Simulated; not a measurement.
# TePt under changes of volume

One of the cells (22.651 Å³/atom); the others are scaled copies at fixed shape and fractional positions:

```
Pt Te
1.0
     1.98157    1.14406    6.66103
    -1.98157    1.14406    6.66103
     0.00000   -2.28812    6.66103
Pt Te
2 2
Cartesian
  0.0000 0.0000 2.5911
  0.0000 0.0000 17.3920
  0.0000 0.0000 8.0332
  0.0000 0.0000 11.9499
```

- Program: an electronic-structure code
- Functional: PBE
- Potentials or basis: all-electron LAPW, scalar-relativistic
- Cutoff: 311 eV (chosen from the basis error)
- Basis error allowed: 0.001 eV/atom
- k mesh: 8 × 8 × 8
- Occupations: fermi-dirac, width 0.05 eV
- Spin: no spin polarisation

```tsv
volume (Å³/atom)	energy over the lowest point (meV/atom)	pressure (GPa)	largest force (eV/Å)
21.292	95.80	15.0	1.250
21.745	58.78	11.3	0.933
22.198	31.74	8.0	0.644
22.651	?	?	?
23.104	3.29	2.4	0.140
23.557	0.00	0.0	0.106
24.010	2.92	-2.0	0.279
```

Problem. What does the run at 22.651 Å³/atom give?

Solution. Energy over the lowest point 13.57 meV/atom; pressure 5.0 GPa; largest force 0.380 eV/Å.

Worked out: A Birch-Murnaghan fit of order 3 (a polynomial in V^(-2/3)) to the other rows has its minimum at 23.56 Å³/atom with B0 = V·E''(V) = 114 GPa and B' = 5.2 at fixed shape and positions, which overstates the stiffness. It gives 13.58 meV/atom at 22.651 Å³/atom, against the run's 13.57, and -dE/dV = 5.0 GPa, against 5.0.

Energies are extrapolated to zero smearing.

Caveats: forces of over 1 eV/Å show positions far from the minimum, so gaps and moduli don't describe the material at rest (some runs).

Cost: 7 timed runs behind this (PBE single point; inputs of 4 atoms) took 52 to 79 s of wall time each (median 61 s), on 2 threads of AMD EPYC 7R43 (Zen 3). Launch command: `dft run input.yaml --threads 2 --pin off --max-ram 6144MiB --backend cpu --events-out ev --progress --plain --runs-dir out`. The hosts were shared with other jobs. The program was a development build.
